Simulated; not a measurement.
# Mg₂NCl (R-3m), a vibration from a frozen displacement

Theory: DFT PBEsol, scalar-relativistic, plane waves, PAW. The runs took a 420 eV cutoff, a Γ-centred 9×9×9 mesh and Gaussian smearing (0.05 eV). No spin polarisation. Energies are free energies at this smearing, counted from the undisturbed cell; pressure is positive in compression.

Zero of the scan (as given, not relaxed at this level; it stands at -2.7 GPa, and it needn't be the usual structure):

```yaml
crystal:
  lattice:
    - [1.66067, 0.95879, 6.00298]
    - [-1.66067, 0.95879, 6.00298]
    - [0.00000, -1.91757, 6.00298]
  atoms:
    - { symbol: Mg, position: [0.22282, 0.22282, 0.22282] }
    - { symbol: Mg, position: [0.77719, 0.77719, 0.77719] }
    - { symbol: N, position: [0.50000, 0.50000, 0.50000] }
    - { symbol: Cl, position: [0.00000, 0.00000, 0.00000] }
```

Every Mg atom is moved by x along the Cartesian unit vector (-0.766, -0.442, -0.466); the cell and all other atoms stay fixed. The cell's volume is 57.35 Å³; the moved atoms weigh 48.610 u together and the others 49.457 u. Some rows repeat others by symmetry and weren't run.

```csv
x (Å),ΔE (meV/cell),total force on the moved atoms along the move (eV/Å),pressure (GPa)
-0.5000,1562.51,9.2526,10.3766
-0.4375,1065.22,6.7736,6.7528
-0.3750,703.35,4.8939,3.9011
-0.3125,443.90,3.4754,1.6907
-0.2500,261.64,2.4072,0.0167
-0.1875,137.64,1.5971,-1.2039
-0.1250,58.22,0.9689,-2.0331
-0.0625,14.12,0.4564,-2.5139
0.0000,0.00,0.0000,-2.6715
0.0625,14.12,-0.4564,-2.5139
0.1250,58.22,-0.9689,-2.0331
0.1875,137.64,-1.5971,-1.2039
0.2500,261.64,-2.4072,0.0167
0.3125,443.90,-3.4754,1.6907
0.3750,703.35,-4.8939,3.9011
0.4375,1065.22,-6.7736,6.7528
0.5000,1562.51,-9.2526,10.3766
```

What frequency belongs to this motion?

The force constant is k = −dF/dx = 7.302 eV/Å², from the parabola through x = -0.0625, 0 and 0.0625. In every cell the moved atoms swing against the rest, so the mass is μ = m₁m₂/(m₁ + m₂) = 24.515 u, and ν̃ = 521.5 cm⁻¹ × √(|k|/μ) = 285 cm⁻¹, at this cell's pressure of -2.7 GPa. The pattern needn't be a normal mode: ν̃² is then a weighted mean of the squared nonzero frequencies at the zone centre of this cell, taken without macroscopic field, so it lies between the lowest and the highest of them.

How far does the harmonic law reach?

At x = -0.500 Å, kx²/2 = 912.76 meV against the computed 1562.51 meV (+71.2 %): the well stiffens in this direction at large amplitude.

The pressure changes with x². What does that say about the frequency under compression?

With E = k(V)x²/2, k ∝ V^(−2γ) and x scaling with the cell as V^(1/3), P − P0 = −∂E/∂V = (2γ − 2/3) ΔE/V. At x = 0.1250 Å, V(P − P0) = 57.35 × 0.63846 / 160.2 eV = 228.53 meV and ΔE = 58.22 meV, so γ = 1/3 + V(P − P0)/(2ΔE) = 2.30. This is the Grüneisen parameter of the motion under uniform scaling of the cell: shrinking the cell evenly by 1 % in volume raises the frequency by about 2.30 %.

Time and hardware: 8 of the runs behind this (PBEsol single point; inputs of 4 atoms) took 1.7 to 6.1 s of wall time each (median 6 s), on one thread (processor not recorded). The program was a development build.
